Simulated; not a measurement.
**BN (P6_3/mmc): calculation of the dielectric tensor and Born charges**

How polarisable is BN (P6_3/mmc), and how large are its Born charges? The task is a calculation of the dielectric tensor and Born charges, for BN (P6_3/mmc).

The COD entry's cell or inner coordinates are ideal or old and differ from later refinements, so a difference from it is no clean test against experiment.

Program: the Python package of the program. Level of theory: DFT PBE, plane waves, PAW. These are calculated values, not measurements.

## Step 1: The system

The structure is hexagonal, space group P6_3/mmc (No. 194). The conventional cell has a = 2.498 Å, b = 2.498 Å, c = 6.636 Å, α = 90.00°, β = 90.00°, γ = 120.00°. B (site symmetry -6m2) is surrounded by 3 N at 1.44 Å. N (site symmetry -6m2) is surrounded by 3 B at 1.44 Å.

The script holds or builds the structure itself.

## Step 2: The script

bn_eps.py reads:

```python
'''Response of BN to an electric field.'''

import dft as az
import numpy as np

vectors = np.array([
    [2.49824, 0.0, 0.0],
    [-1.24912, 2.16354, 0.0],
    [0.0, 0.0, 6.6357],
])
xtal = (
    az.Lattice.of(vectors)
    .atom('B', [1 / 3, 2 / 3, 0.25])
    .atom('B', [2 / 3, 1 / 3, 0.75])
    .atom('N', [1 / 3, 2 / 3, 0.75])
    .atom('N', [2 / 3, 1 / 3, 0.25])
)

# an insulator: whole occupations
model = (
    xtal.calculation()
    .functional(az.Functional.PBE)
    .kpoints(12, 12, 4, center='gamma')
    .pseudopotentials('paw')
    .occupations('fixed')
    .dielectric()
)
out = model.run(threads=1, backend='cpu')
response = out.dielectric
eps = np.asarray(response.eps_inf)

print(f'mean eps_inf {np.trace(eps) / 3:.3f}, fraction of exact exchange 1/eps = {3 / np.trace(eps):.3f}')
print(np.array2string(eps, precision=3, suppress_small=True))
for site, z in zip(out.lattice.sites, response.zstar_e):
    print(f'{site.symbol:2s} Z* trace/3 = {np.trace(z) / 3:+.3f} e')
print(f'charge neutrality missed by {response.zstar_sum_residual_pre_e:.4f} e before the sum rule')
```

## Step 3: The input behind the calls

The package turns the script's settings into the engine's input:

```yaml
crystal:
  lattice:
    - [2.49824, 0.0, 0.0]
    - [-1.24912, 2.16354, 0.0]
    - [0.0, 0.0, 6.6357]
  atoms:
    - { symbol: B, position: [0.3333333333333333, 0.6666666666666666, 0.25] }
    - { symbol: B, position: [0.6666666666666666, 0.3333333333333333, 0.75] }
    - { symbol: "N", position: [0.3333333333333333, 0.6666666666666666, 0.75] }
    - { symbol: "N", position: [0.6666666666666666, 0.3333333333333333, 0.25] }
kpoints:
  mp_grid:
    grid: [12, 12, 4]
    shift: [0.0, 0.0, 0.0]
hamiltonian:
  xc: pbe
  pseudopotentials:
    kind: paw
scf:
  occupations:
    method: fixed
dielectric: {}
```

## Step 4: Running it

On the command line:

```sh
$ python bn_eps.py
```

Without the output at hand: what should come out? Wanted: free energy; gap on the mesh; electronic dielectric constant; largest mean Born charge.

As calculated:

```
                      quantity                              value
                   free energy  -1084.8019 eV (-271.2005 eV/atom)
               gap on the mesh                            4.29 eV
electronic dielectric constant                       2.69 to 4.74
      largest mean Born charge                       +2.06 e on B
```

The mean electronic dielectric constant of 4.05 means a refractive index near 2.01 below the gap, with birefringence. The ions' share of the static constant isn't in it. On the mesh the gap is 4.29 eV; the true edges may lie between its points. Semilocal functionals usually give gaps below the measured ones. With fixed filling the reported Fermi level is the top filled level among the k-points of the SCF. Of the deposited cell: the entry's cell lengths or inner coordinates differ somewhat from later room-temperature determinations. Averages over directions belong to no single polarisation, least of all in layered crystals. Pressure is positive in compression. This is the electronic (clamped-ion) response; a semilocal gap that is too small tends to raise it. The typed mesh is that of the SCF; the response is solved on denser meshes that the run picks.

**Sources of the measured values.**

Q: Is the gap direct or indirect, and at what energy does it appear?

A: In bulk crystals it is indirect. Photoluminescence at 8 K from crystals grown at high pressure and temperature shows phonon-assisted lines at 5.76, 5.79, 5.86 and 5.89 eV, which the authors take as proof of an indirect gap [3]. Reflectance of a bulk crystal at 10 K has a maximum at 6.1 eV, assigned to direct excitons [6]. A film laid down on sapphire by pulsed laser deposition absorbs most strongly near 214 nm at room temperature, and a Tauc plot was read as a direct gap of about 5.95 eV [8]. That reading is doubtful as a band gap, since the Tauc construction assumes band-to-band absorption without excitonic effects and the edge here is strongly excitonic. An exciton lies below the quasiparticle gap of its own kind, direct or indirect, by its binding energy, some tenths of an eV, and the phonon-assisted lines lie lower still by the energy of the emitted phonon.

Q: How wide are the valence bands?

A: Angle-resolved photoemission at 25 K, on a bulk-like flake exfoliated onto Nb-doped TiO₂, gives 6.8 eV for the π band and 19.4 eV for the π and σ bands together [5].

Q: What are the zone-centre phonon frequencies?

A: The high-frequency in-plane E₂g Raman mode lies at 1366.6 ± 0.2 cm⁻¹ as a mean over six bulk crystals [1], and at 1365.46 ± 0.04 cm⁻¹ in a floating-zone crystal of natural isotopic composition at 295 K [2]. The difference of 1.1 cm⁻¹ exceeds both stated errors and may come from spectrometer calibration. The interlayer shear mode of the same floating-zone crystal is at 51.78 ± 0.09 cm⁻¹ [2]. The infrared-active in-plane E₁u TO mode, fitted to room-temperature reflectance of three epitaxial films on sapphire between 8 and 60 nm thick, falls between 1367.15 and 1368.66 cm⁻¹ [7]; strain may contribute to this spread.

Q: How strongly do the layers bind?

A: Force microscopy on small mesas in ambient air at room temperature gives a cohesion energy of 0.326 ± 0.026 J/m² when the layers are pulled apart and 0.372 ± 0.015 J/m² when they are sheared [4]. The authors suggest that a little friction raises the shear result [4]. The first value is therefore the better one to set beside a calculated interlayer binding energy.

Q: What does pressure do?

A: Earlier work quoted in [3] found that the absorption edge moves down by 36 ± 1 meV/GPa up to 2.3 GPa. Other earlier measurements, also quoted there, show the high- and low-frequency E₂g modes rising by about 4 and 5 cm⁻¹/GPa between 0 and 11 GPa, and place the change to wurtzite BN near 13 GPa [3]. That pressure probably marks a kinetic onset on compression, so it is not a test of the enthalpy crossing between the two phases.

Sources

[1] "Raman Signature and Phonon Dispersion of Atomically Thin Boron Nitride" (2020, arXiv:2008.01656)
[2] "Growth of hexagonal BN crystals by traveling-solvent floating zone" (2024, arXiv:2412.17195)
[3] "Spontaneous emission of color centers at 4eV in hexagonal boron nitride under hydrostatic pressure" (2019, arXiv:1905.07985)
[4] "Direct measurements of interfacial adhesion in 2D materials and van der Waals heterostructures in ambient air" (2020, doi:10.1038/s41467-020-19411-7)
[5] "Electronic Structure of Exfoliated and Epitaxial Hexagonal Boron Nitride" (2018, arXiv:1807.11252)
[6] "Direct band-gap crossover in epitaxial monolayer boron nitride" (2019, doi:10.1038/s41467-019-10610-5)
[7] "Temperature induced giant shift of phonon energy in epitaxial boron nitride layers" (2022, arXiv:2204.12905)
[8] "Unidirectional domain growth of hexagonal boron nitride thin films" (2022, arXiv:2208.09469)

Time and hardware: two timed runs behind this (inputs of 4 atoms) needed 21 s of wall time each, on one thread of Arm Neoverse V2. The hosts were shared, so the times are rough. The program was a development build.
